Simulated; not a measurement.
# VSe (P6_3/mmc): which electronic and magnetic state is lowest

The task here is to estimate one member of a computed series from the others.

Program: an electronic-structure code. Level of theory: DFT PBE, scalar-relativistic, plane waves, PAW. These are calculated values, not measurements.

1 further run of the same task is left out (it didn't finish). Runs told in other sessions of the task aren't counted.

## Starting point

Symmetry: P6_3/mmc, No. 194, hexagonal system. The conventional cell has a = 3.582 Å, b = 3.582 Å, c = 5.992 Å, α = 90.00°, β = 90.00°, γ = 120.00°. V (site symmetry -3m) is surrounded by 6 Se at 2.55 Å. Se (site symmetry -6m2) is surrounded by 6 V at 2.55 Å.

Coordinates:

```
CELL_PARAMETERS angstrom
3.58200 0.00000 0.00000
-1.79100 3.10210 0.00000
0.00000 0.00000 5.99200
ATOMIC_POSITIONS crystal
V 0.00000 0.00000 0.00000
V 0.00000 0.00000 0.50000
Se 0.33333 0.66667 0.25000
Se 0.66667 0.33333 0.75000
```

The cell is the deposited one, not relaxed. At PBE, an earlier run found 5.34 GPa for this cell of 16.645 Å³/atom (12×12×6 mesh), metallic, spin moments in the atoms' spheres V 1.77 μB. The cell is compressed at this level.

Set-up of the first run:

Contents of input.yaml:

```yaml
crystal:
  lattice:
    - [3.5819995005, 1.0e-10, 0.0]
    - [-1.7909997503, 3.1021025637, 0.0]
    - [0.0, 0.0, 5.992001335]
  atoms:
    - { symbol: V, position: [0.0, 0.0, 0.0] }
    - { symbol: V, position: [0.0, 0.0, 0.5] }
    - { symbol: Se, position: [0.3333333333, 0.6666666667, 0.25] }
    - { symbol: Se, position: [0.6666666667, 0.3333333333, 0.75] }
basis:
  ecutwfc: 420
  ecutrho_ratio: 4
kpoints:
  mp_grid: { grid: [12, 12, 6] }
hamiltonian:
  xc: pbe
scf:
  occupations: { method: gaussian, width: 0.05 }
output:
  forces: true
  stress: true
  eigenvalues: true
```

The run is started by

```bash
dft run input.yaml --threads 4 --pin off --max-ram 9216MiB --backend cpu --events-out ev --progress --plain --runs-dir out
```

Steps of the session up to this table: No spin polarisation; Antiferromagnetic in the cell, signs +-; Small parallel starting moments.

One of the session's tables, all rows but one given; the rest of the session is left out.

It belongs to the step «The magnetic starts side by side». 

```
                                  start  from the base state (meV/atom)
                          ferromagnetic                             0.0
                   no spin polarisation                            64.7
antiferromagnetic in the cell, signs +-                               ?
        small parallel starting moments                             0.0
```

**Question.** Estimate the row for antiferromagnetic in the cell, signs +-.

As computed: from the base state (meV/atom): 3.1. In the column «from the base state (meV/atom)» it lies between small parallel starting moments (0.0) and no spin polarisation (64.7).

Limits of these values: Only a few orders and starts were tried, so a lower state isn't excluded.

Cost: 4 of the runs behind this (PBE single point; inputs of 4 atoms) took 2.1 to 13 s of wall time each, on 4 threads of Arm Neoverse V2. The hosts were shared with other jobs. The program was a development build.
